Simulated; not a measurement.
Runs of the program on LuCuS2. The structure is trigonal, space group P3m1 (No. 156). The conventional cell has a = 3.830 Å, b = 3.830 Å, c = 6.066 Å, α = 90.00°, β = 90.00°, γ = 120.00°. Lu (site symmetry 3m) is surrounded by 6 S at 2.61 to 2.74 Å. Cu (site symmetry 3m) has 4 S at 2.28 to 2.34 Å as nearest neighbours. S (site symmetry 3m) has 3 Cu at 2.34 Å as nearest neighbours. Around S (site symmetry 3m) lie 1 Cu at 2.28 Å and 3 Lu at 2.61 Å. The cell comes from a database or a generator and needn't be the stable form of this composition.

| share of exact exchange | gap on the mesh (eV) | pressure (GPa) | largest force (eV/Å) |
| --- | --- | --- | --- |
| 0.25 | 2.49 | 2.6 | (a) |
| 0.3 | 2.71 | 2.7 | 0.15 |
| 0.4 | (b) | 2.8 | 0.23 |
| 0.5 | 3.66 | 3.0 | 0.32 |

Alike in all rows: task single point; level HSE06 form with a typed share of exact exchange; potentials or basis built-in PAW; no spin polarisation; cell as given; k mesh 4 × 4 × 3; cutoff (eV) 420; smearing fermi-dirac 0.05 eV; the mesh is coarse, so values aren't converged.

Problem. Fill in the values left out.

Solution. (a) 0.11; (b) 3.18.

Caveats: all runs use coarse meshes; odd divisions of the mesh miss points on the zone boundary, where band edges often lie, so the gap on the mesh can be too wide; spin-orbit coupling is left out, which moves the levels of the heavy elements; the PAW data sets come from PBE, with cores solved anew for the run's functional, which leaves a small shift of forces and pressure; the thresholds are loose for stress.

A k mesh can miss the band edges, and the runs leave out spin-orbit coupling on Lu.

Run times: 4 timed runs behind this (inputs of 4 atoms) took 29 to 31 s of wall time each, on 2 threads of Arm Neoverse V2. Launch command: `dft run input.yaml --threads 2 --pin off --max-ram 5632MiB --backend cpu --events-out ev --progress --plain --runs-dir out`. The hosts were shared, and the program was a development build.
